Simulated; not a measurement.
Crystal: Si2Ni.

```
CELL_PARAMETERS angstrom
0.00000 2.70300 2.70300
2.70300 0.00000 2.70300
2.70300 2.70300 0.00000
ATOMIC_POSITIONS crystal
Ni 0.00000 0.00000 0.00000
Si 0.75000 0.75000 0.75000
Si 0.25000 0.25000 0.25000
```

Base run:

| Quantity | Value |
| --- | --- |
| Program | unnamed code |
| Functional | PBEsol |
| Potentials or basis | all-electron LAPW, scalar-relativistic |
| Cutoff | 269 eV (chosen from the basis error) |
| Basis error allowed | 0.002 eV/atom |
| k mesh | 9 × 9 × 9 |
| Occupations | fermi-dirac, width 0.05 eV |
| Spin | collinear spin, ferromagnetic start |
| Starting moments | [1.0, 0.0, 0.0] μB |

Its results: pressure -0.9 GPa; net moment 0.00 μB per cell.

Problem. After a change of settings the same cell gave: pressure 3.8 GPa; net moment 0.00 μB per cell. Which change was it?
A. functional from PBEsol to LDA
B. functional from PBEsol to PBE
C. functional from PBEsol to r2SCAN

Solution. B.

PBE binds less tightly than PBEsol, so the same cell stands under more pressure.

Caveats: the starting moments weren't kept.

Timing: 4 timed runs behind this (inputs of 3 atoms) needed 11 to 18 s of wall time each, on 4 threads of Intel Xeon Platinum 8488C (Sapphire Rapids). For example: PBE band structure, 11 s; r2SCAN band structure, 18 s. Each time covers all that its run computed. The hosts were shared, and the program was a development build.
